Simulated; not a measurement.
# Zr3Ag (Pm-3m)

Method: DFT r2SCAN, scalar-relativistic, plane waves, PAW.

Settings: cutoff 500 eV, Γ-centred mesh 10×10×10 on the computed 4-atom cell, Gaussian smearing of 0.10 eV; no spin polarisation.

The structure is relaxed at this level of theory with its symmetry kept. Whether it is the stable form of this composition wasn't checked.

```cif
data_structure
_symmetry_space_group_name_H-M 'Pm-3m'
_symmetry_Int_Tables_number 221
_cell_length_a 4.3976
_cell_length_b 4.3976
_cell_length_c 4.3976
_cell_angle_alpha 90.000
_cell_angle_beta 90.000
_cell_angle_gamma 90.000
_cell_volume 85.04
loop_
_atom_site_label
_atom_site_type_symbol
_atom_site_symmetry_multiplicity
_atom_site_Wyckoff_symbol
_atom_site_fract_x
_atom_site_fract_y
_atom_site_fract_z
_atom_site_occupancy
Zr1 Zr 3 c 0.50000 0.50000 0.00000 1
Ag1 Ag 1 a 0.00000 0.00000 0.00000 1
```

* Space group: Pm-3m (No. 221)
* Volume per atom: 143.5 bohr³
* Formation energy from the elements' standard states (uncorrected): +0.058 eV/atom
* Generalised Kohn–Sham band gap: none (metal)
* Density of states at the Fermi level: 7.02 states/eV per cell
* Löwdin character within 0.5 eV of the Fermi level: Zr 4d 82 %, unprojected 8 %
* Bulk modulus: 101 GPa
* Its pressure derivative: 4.2
* Bader charges (e): Zr (3 in the cell) 0.55, Ag (1 in the cell) -1.66

Run times: 8 of the runs behind this took 11 s to 5.7 min of wall time each (median 93 s), on 1 to 4 threads of Arm Neoverse V1 (where recorded). Of these: r2SCAN fixed-volume relaxation (4 runs), 80 s to 2 min each on one thread; r2SCAN cell relaxation, 5.7 min on one thread. The times give a sense of scale, and aren't a controlled comparison. Some hosts were shared with other jobs. The program was a development build.
